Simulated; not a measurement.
Computed with an electronic-structure code, DFT PBE, scalar-relativistic, plane waves, PAW. Settings: cutoff 420 eV, Γ-centred meshes spaced at most about 0.3 Å⁻¹, and about 0.25 Å⁻¹ or finer for metals (2π included), Gaussian smearing. No spin polarisation.

These are static total energies at zero pressure.

Task: Which of these relaxed structures of Li₃Ga₂ is the lowest in energy?
A.

```xyz
5
Lattice="2.1861 1.2622 4.6042 -2.1861 1.2622 4.6042 0.0000 -2.5243 4.6042" Properties=species:S:1:pos:R:3 pbc="T T T"
Li    0.0000    0.0000    8.2360
Li    0.0000    0.0000    5.5766
Li    0.0000    0.0000    0.0000
Ga    0.0000    0.0000    2.7721
Ga    0.0000    0.0000   11.0405
```

B.

```xyz
5
Lattice="4.3405 0.0000 0.0000 -2.1703 3.7590 0.0000 0.0000 0.0000 5.5003" Properties=species:S:1:pos:R:3 pbc="T T T"
Li    0.0000    0.0000    0.0000
Li    0.0000    2.5060    3.4892
Li    2.1703    1.2530    2.0111
Ga    0.0000    2.5060    0.6569
Ga    2.1703    1.2530    4.8435
```

Result: A. The other, B, lies 95 meV/atom higher. Forms: A R-3m; B P-3m1. Counting all near atoms (those within 1.25 times the shortest distance at each site; a plus sign parts nearer from farther groups; a slash parts the counts of unlike sites): A has Li 8+6, Ga 8+6; B has Li 8+3/6+6, Ga 11. Origin: A, reached from a cell as deposited in COD, among other starts; B, invented.

Cells relaxed within their symmetry can be saddle points. Some structure types and database cells were kept out of the candidates from the start, so a known form may be missing.
